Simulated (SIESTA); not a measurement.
Runs of SIESTA 5.4.2 on NbC (Niobocarbide). It takes space group Fm-3m (No. 225, cubic). Conventional cell: a = 4.469 Å, b = 4.469 Å, c = 4.469 Å, α = 90.00°, β = 90.00°, γ = 90.00°. Nb (site symmetry m-3m) is surrounded by 6 C at 2.23 Å. C (site symmetry m-3m) has 6 Nb at 2.23 Å as nearest neighbours. 

| level | potentials or basis | gap on the mesh (eV) | pressure (GPa) |
| --- | --- | --- | --- |
| AM05 | PseudoDojo 0.4 standard (PBEsol files), DZP (energy shift 0.003 Ry; two zetas on semicore shells) | none | -0.9 |
| LDA | PseudoDojo 0.4 standard (LDA files), DZP (energy shift 0.003 Ry; two zetas on semicore shells) | none | -4.2 |
| vdW-DF-cx | PseudoDojo 0.4 standard (PBE files), DZP (energy shift 0.003 Ry; two zetas on semicore shells) | none | 1.7 |
| BLYP | PseudoDojo 0.4 standard (PBE files), DZP (energy shift 0.003 Ry; two zetas on semicore shells) | none | (a) |
| PBEsol | PseudoDojo 0.4 standard (PBEsol files), DZP (energy shift 0.003 Ry; two zetas on semicore shells) | none | (b) |

Alike in all rows: task band structure; no spin polarisation; cell as given; k mesh 10 × 10 × 10; smearing fermi-dirac 0.05 eV; grid cutoff 800 Ry; energy shift 0.003 Ry.

Q: Fill in the values left out.

A: (a) 19.0; (b) 0.6.

Caveats: the basis of atomic orbitals isn't converged, which shifts pressures, moduli and gaps; the potentials were made for another functional, which shifts forces and pressure (some runs).

A k mesh can miss the band edges, and the runs leave out spin-orbit coupling on Nb.

A gap of «none» marks a metal or a gap under the smearing width.

Wall-clock times with 2 atoms in the input: LDA band structure, 1.7 min; PBEsol band structure, 1.7 min; AM05 band structure, 4.2 min; vdW-DF-cx band structure, 4.3 min; BLYP band structure, 4.3 min. They ran on one thread of Arm Neoverse V1 or Intel Xeon Platinum 8175M (Skylake/Cascade Lake). Launch command of the longest: `siesta < NbC.fdf > NbC.out 2>&1`. The times give a sense of scale, and aren't a controlled comparison. The hosts were shared with other jobs, which can slow a run.
